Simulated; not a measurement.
Set up this calculation, as the native input.

```yaml
Task: single point
Functional: PBE
Potentials_or_basis: built-in PAW
Cutoff: "420 eV (not typed: the program's choice for these potentials)"
k_mesh: 8 × 8 × 8
Occupations: fermi-dirac, width 0.05 eV
Spin: no spin polarisation
```

Crystal: GaSb.

```
CELL_PARAMETERS angstrom
-0.01529 3.05900 3.05900
3.05900 -0.01529 3.05900
3.04371 3.04371 0.00000
ATOMIC_POSITIONS crystal
Sb 0.75000 0.75000 0.75000
Ga 0.00000 0.00000 0.00000
```

The cell isn't the ideal one: strained by -1 %.

The input as run:

input.yaml

```yaml
crystal:
  lattice:
    - [-0.015295, 3.059, 3.059]
    - [3.059, -0.015295, 3.059]
    - [3.043705, 3.043705, 0.0]
  atoms:
    - { symbol: Sb, position: [0.75, 0.75, 0.75] }
    - { symbol: Ga, position: [0.0, 0.0, 0.0] }
hamiltonian:
  xc: pbe
  pseudopotentials: { kind: paw }
kpoints:
  mp_grid: { grid: [8, 8, 8] }
scf:
  occupations: { method: fermi_dirac, width: 0.05 }
output:
  forces: true
  stress: true
  eigenvalues: true
```

Potentials or basis: built-in PAW.

The run is started by

```bash
$ dft run input.yaml --threads 2 --pin off --max-ram 5632MiB --backend cpu --events-out ev --progress --plain --runs-dir out
```

Results of the run:

- Pressure: 2.3 GPa
- Largest force: 0.076 eV/Å
- Band gap on the k mesh: none (metal or under the smearing width)

Wall time 3.3 s on 2 threads of Arm Neoverse V2 (shared host), peak memory 0.4 GiB.
